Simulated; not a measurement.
Method: DFT PBE, scalar-relativistic, plane waves, PAW.

Settings: cutoff 420 eV, Γ-centred mesh 10×10×8 on the computed 4-atom cell, Gaussian smearing of 0.10 eV; no spin polarisation.

Structure with the computed forces (eV/Å) in the last three columns:

```xyz
4
Lattice="4.0236 0.0150 0.1513 0.0150 4.0236 0.1513 0.1513 0.1513 4.4117" Properties=species:S:1:pos:R:3:forces:R:3 pbc="T T T" pressure_GPa=18.20
Zr    1.9416    1.9416   -0.0271    0.4310    0.4310    3.1310
Zr    2.0929    0.0479    2.3793   -0.0510    0.5520   -1.8400
Zr    0.0479    2.0929    2.3793    0.5520   -0.0510   -1.8400
Cu    0.1075    0.1075   -0.0173   -0.9310   -0.9310    0.5490
```

Stress tensor (GPa, compression positive):

```
20.13 -0.33 -3.43
-0.33 20.13 -3.43
-3.43 -3.43 14.34
```

Cost: the PBE single point behind this (4 atoms in its input) took 29 s of wall time on one thread (processor not recorded). The program was a development build.
